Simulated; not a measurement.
# Pt2W: squeezing one contact

The task here is to estimate one member of a computed series from the others.

Program: an electronic-structure code. Level of theory: DFT PBE, with the methods named in each step. These are calculated values, not measurements.

3 further runs of the same task are left out: 3 that didn't finish. Runs told in other sessions of the task aren't counted.

## The starting structure

Symmetry: Immm, No. 71, orthorhombic system. The conventional cell has a = 2.773 Å, b = 3.964 Å, c = 8.307 Å, α = 90.00°, β = 90.00°, γ = 90.00°. Pt (site symmetry mm2) is surrounded by 7 Pt at 2.71 to 2.82 Å and 5 W at 2.77 to 2.80 Å. Around W (site symmetry mmm) lie 2 W at 2.77 Å and 10 Pt at 2.77 to 2.80 Å.

As a file:

```
Pt W
1.0
    -1.38637    1.98220    4.15326
     1.38637   -1.98220    4.15326
     1.38637    1.98220   -4.15326
Pt W
2 1
Direct
  0.66322 0.66322 0.00000
  0.33678 0.33678 0.00000
  0.00000 0.00000 0.00000
```

Atoms are numbered in the order of the input: Pt1, Pt2, W3.

Set-up of the first run:

File input.yaml:

```yaml
crystal:
  lattice:
    - [-1.38636625, 1.98220299, 4.153262805]
    - [1.38636625, -1.98220299, 4.153262805]
    - [1.38636625, 1.98220299, -4.153262805]
  atoms:
    - { symbol: Pt, position: [0.6632247, 0.6632247, 0.0] }
    - { symbol: Pt, position: [0.3367753, 0.3367753, 0.0] }
    - { symbol: W, position: [0.0, 0.0, 0.0] }
kpoints:
  mp_grid: { grid: [13, 13, 13] }
scf:
  occupations: { method: fermi_dirac, width: 0.05 }
hamiltonian:
  xc: pbe
  pseudopotentials: { kind: all_electron, lapw: { basis_error: 0.001 } }
output:
  forces: true
  stress: true
  eigenvalues: true
  populations: true
```

Started as:

```console
$ dft run input.yaml --threads 1 --pin off --max-ram 3072MiB --backend cpu --events-out ev --progress --plain --runs-dir out
```

Steps of the session up to this table: The bond as given, LAPW; Shortest bond scaled by 1, norm-conserving; Shortest bond scaled by 0.94, LAPW; Shortest bond scaled by 0.76, norm-conserving; Shortest bond scaled by 0.58, norm-conserving.

One of the session's tables, all rows but one given; the rest of the session is left out.

```
             method  length (Å)  F from the given length (eV/cell)  force along the bond (eV/Å)  pressure (GPa)  largest force (eV/Å)
               LAPW       2.549                                  ?                            ?               ?                     ?
               LAPW       2.712                              0.000                        0.019            5.06                 0.019
                PAW       1.573                             34.547                      126.252          291.95               126.252
                PAW       2.061                              5.261                       22.869           64.28                22.869
                PAW       2.386                              0.901                        6.465           18.20                 6.465
                PAW       2.549                              0.194                        2.534            8.68                 2.534
                PAW       2.712                              0.000                        0.015            4.99                 0.015
PAW (source dft)       1.573                                  –                      121.157          283.31               121.157
    norm-conserving       1.573                             34.395                      123.047          286.91               123.047
    norm-conserving       2.061                              5.283                       22.959           64.69                22.959
    norm-conserving       2.712                              0.000                        0.019            5.18                 0.019
```

**Question.** Estimate the row for LAPW, 2.549.

As computed: F from the given length (eV/cell): 0.195; force along the bond (eV/Å): 2.540; pressure (GPa): 8.75; largest force (eV/Å): 2.540.

Caveats from the session: Warnings in the runs' records: gradients without spin orbit.

Cost: 11 timed runs behind this (inputs of 3 atoms) needed 16 s to 9 min of wall time each (median 57 s), on one thread of AMD EPYC 7R13 (Zen 3). The hosts were shared with other jobs. The program was a development build.
